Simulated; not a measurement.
ZnCdSe2: the effect of functional

Crystal: ZnCdSe2.

```
CELL_PARAMETERS angstrom
4.15045 0.00000 0.00000
0.00000 4.15045 0.00000
0.00000 0.00000 5.96197
ATOMIC_POSITIONS crystal
Cd 0.00000 0.00000 0.00000
Se 0.50000 0.00000 0.27392
Se 0.00000 0.50000 0.72608
Zn 0.50000 0.50000 0.50000
```

The cell comes from a database or a generator and needn't be the stable form of this composition.

Alike in all runs:

```yaml
Program: an electronic-structure code
Task: band structure
Potentials_or_basis: built-in PAW
k_mesh: 5 × 5 × 4
Occupations: fermi-dirac, width 0.05 eV
Spin: no spin polarisation
```

```tsv
functional	cutoff	gap on the mesh (eV)	pressure (GPa)	largest force (eV/Å)
LDA	420 eV (not typed: the program's choice for these potentials)	0.52	-3.3	0.06
PBEsol	420 eV (not typed: the program's choice for these potentials)	0.66	-1.3	0.05
RPBE	420 eV (not typed: the program's choice for these potentials)	?	?	?
revPBE	420 eV (not typed: the program's choice for these potentials)	0.91	3.2	0.03
BLYP	420 eV (not typed: the program's choice for these potentials)	0.72	4.8	0.04
r2SCAN	500 eV (not typed: the program's choice for these potentials)	1.30	-0.1	0.01
```

**Question.** What does the run with functional RPBE give?

**Answer.** gap on the mesh 0.95 eV; pressure 3.8 GPa; largest force 0.03 eV/Å.

Caveats: the PAW data sets come from PBE, with cores solved anew for the run's functional, which leaves a small shift of forces and pressure.

Runs at the PBE level aren't shown here.

Wall times with 4 atoms in the input: LDA band structure, 16 s; PBEsol band structure, 16 s; BLYP band structure, 17 s; revPBE band structure, 23 s; RPBE band structure, 23 s; r2SCAN band structure, 31 s. They ran on 2 threads of Intel Xeon Platinum 8259CL (Skylake/Cascade Lake). The times give a sense of scale, and aren't a controlled comparison. The hosts were shared with other jobs. The program was a development build.
